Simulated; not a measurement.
The calculation used DFT PBE, scalar-relativistic, plane waves, PAW. All cells share a 420 eV cutoff and Γ-centred k meshes spaced at most 0.3 Å⁻¹ (0.19 for metals, 2π included).

Temperature and zero-point effects are left out. The comparison covers the computed candidates alone. The k mesh leaves about 4 meV/atom of noise in metals. No run is spin-polarised.

27 distinct structures were compared, and only named types are asked about.

Problem. Which is lower for Rb, the omega or the indium (bct) structure, and by how much?

Solution. The indium (bct) structure, by 8 meV/atom. It takes 91.3 Å³/atom against 91.7.

Problem. Which is lower for Rb, the dhcp or the omega structure, and by how much?

Solution. The dhcp structure, by 10 meV/atom. It takes 91.1 Å³/atom against 91.7.

Problem. Which is lower for Rb, the omega or the hcp structure, and by how much?

Solution. The hcp structure, by 10 meV/atom. It takes 91.3 Å³/atom against 91.7.

Cost: 48 of the runs behind this (PBE cell relaxation) took 2.4 s to 20 min of wall time each (median 65 s), on 1 to 4 threads of various Arm Neoverse processors (where recorded). Some hosts were shared, and the program was a development build.
